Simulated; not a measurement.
17O NMR of the central transition in SrLu2O4

Cell: a computed structure from the Materials Project (it need not be an observed phase), atoms as given.

Space group Fd-3m:1 (No. 227); a = 9.5470 Å.

| site | Wyckoff | site symmetry | x | y | z |
| --- | --- | --- | --- | --- | --- |
| Sr | 8b | -43m | 0.0000 | 0.0000 | 0.5000 |
| Lu | 16c | .-3m | 0.3750 | 0.3750 | 0.1250 |
| O | 32e | .3m | 0.3935 | 0.6065 | 0.1065 |

One atom of each set is listed; the run and its k-mesh use a cell of 14 atoms with edges of 6.75, 6.75, 6.75 Å.

Method: Kohn–Sham DFT, r2SCAN, plane waves and PAW (field gradients read without the response of the frozen cores, which leaves them typically 4 to 6 % off), scalar-relativistic, 500 eV cutoff, Γ-centred 4×4×4 k-points, Fermi–Dirac smearing 0.02 eV.

17O has I = 5/2 and Q = -25.58 mb (Pyykkö 2018); at 7.05 T its Larmor frequency is ν₀ = 40.7 MHz. Only the quadrupole interaction is simulated: positions count from each site's isotropic chemical shift, and J coupling is left out, as are shift anisotropy and dipolar coupling, which fast spinning averages.

Simulated pattern of one O site (fast magic-angle spinning, Gaussian broadening 0.04 kHz):

offset (kHz), height and a bar:
```
  -0.8340          0 
  -0.8011          4 #
  -0.7682          6 ##
  -0.7353          6 ##
  -0.7024          6 ##
  -0.6694          7 ##
  -0.6365          7 ##
  -0.6036          7 ##
  -0.5707          8 ##
  -0.5378         16 #####
  -0.5049         70 #####################
  -0.4720         76 #######################
  -0.4391         55 ################
  -0.4062         47 ##############
  -0.3733         44 #############
  -0.3404         43 #############
  -0.3075         43 #############
  -0.2746         45 #############
  -0.2417         48 ##############
  -0.2088         54 ################
  -0.1759         67 ####################
  -0.1430        100 ##############################
  -0.1100         78 #######################
  -0.0771          7 ##
```

Problem. Which |C_Q| and η does the pattern imply?

Solution. The pattern spans 0.691 kHz before broadening and its centre of gravity is at -0.322 kHz, which fixes P_Q; the places of the horns and steps fix η. That gives P_Q = 1.48 MHz, |C_Q| = 1.48 MHz and η = 0.00. The sign of C_Q can't be read from the pattern.

An axis of threefold or higher order runs through O, so V_zz lies along it and η is zero.

The largest force is 0.4 eV/Å, so the atoms aren't at the calculated equilibrium and relaxing them would move these values. Without spin–orbit coupling the gradients at and beside Lu can be off by some per cent, at some sites by more.

Hardware: 1 thread of AMD EPYC 9R45 (Zen 5) (x86_64; 16 cores open to the job, memory cap 3.0 GiB, no GPU), a shared host with a load of 0.4 a core. Wall time 11 s, CPU time 11 s, peak memory 1.2 GiB.
